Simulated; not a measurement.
Ionic part of the dielectric constant of ZnO, mode by mode

Level of theory: DFT PBEsol, scalar-relativistic, plane waves, PAW. Cutoff 420 eV, 6×6×8 k-points (Γ-centred), fixed occupations. No spin polarisation. Phonons by linear response, acoustic sum rule imposed.

The structure is tetragonal, space group P4_2/mnm (No. 136). Conventional cell: a = 5.516 Å, b = 5.516 Å, c = 3.240 Å, α = 90.00°, β = 90.00°, γ = 90.00°. Around Zn (site symmetry m2m) lie 4 O at 1.94 to 2.01 Å. Around O (site symmetry m2m) lie 4 Zn at 1.94 to 2.01 Å.

The run warned that the force constants aren't converged on this k mesh, so the frequencies and all that is formed from them are rough.

The primitive cell has V = 98.57 Å³ and ε∞,xx = 4.884. Each polar mode adds Δε = (4.92064×10⁷/V)·S/ν² along x, with S its oscillator strength in e²/amu, ν in cm⁻¹ and V in Å³.

Question: From these modes, find each Δε and ε0,xx.
```json
{"ν (cm⁻¹)": "208.5", "S_xx (e²/amu)": "0.03711"}
{"ν (cm⁻¹)": "356.2", "S_xx (e²/amu)": "1.141"}
{"ν (cm⁻¹)": "482.4", "S_xx (e²/amu)": "0.1607"}
```

Answer:
| ν (cm⁻¹) | Δε |
| --- | --- |
| 208.5 | 0.43 |
| 356.2 | 4.49 |
| 482.4 | 0.34 |

The sum is 5.262, so ε0,xx = 10.15; the run's tensor has 10.15.

Question: Where do the longitudinal modes lie for a wave vector along x?

Answer: At 212, 451, 540 cm⁻¹. The Lyddane–Sachs–Teller product Π(ν_LO/ν_TO)² = 2.08 matches ε0/ε∞ = 2.08.

This form isn't the usual stable structure of the compound.

Cost: 1 run of about 20 core-minutes, on Intel Xeon Processor @ 2.50GHz (Skylake/Cascade Lake) (shared hosts).